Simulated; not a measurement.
HgS: how the free axis answers a strain

HgS, P6_3mc, a = 4.157 Å, c = 6.779 Å. This isn't the usual stable structure of the compound. The program: PBEsol, PAW, 420 eV, Γ-centred 12×12×8 mesh on 4 atoms, Gaussian smearing 0.10 eV; no spin polarisation. Series: biaxial strain in the a-b plane, c and atoms relaxed; x is the strain in per cent. y is the change of c in per cent of 6.779 Å.

```tsv
x (%)	y (%)
-6.0	?
-4.0	3.95
-2.0	1.94
0.0	0.00
2.0	-1.82
4.0	-3.54
6.0	-5.23
```

**Question.** Fit y = c1 x + c2 x² to the other rows, say what c1 measures, and predict the missing y.

**Answer.** Least squares on the rows shown. y = −0.9396 x + 0.01180 x². With no stress along c, c1 = −2C13/C33 = -0.940. At x = -6.0 the fit asked for gives 6.06 %. The run gave 5.96 %, so the fit is 0.10 % too high, 0.89 % of the span of the series, against an rms of 0.02 % on the fitted rows. The row lies outside the fitted range. With a term in x³ added, a fit to the same known rows predicts 6.13 %, further off still.

Spin–orbit coupling is left out, which can shift energies with elements as heavy as these.

Cost: 7 runs of about 14 core-minutes in all, on Arm Neoverse V1 (shared hosts).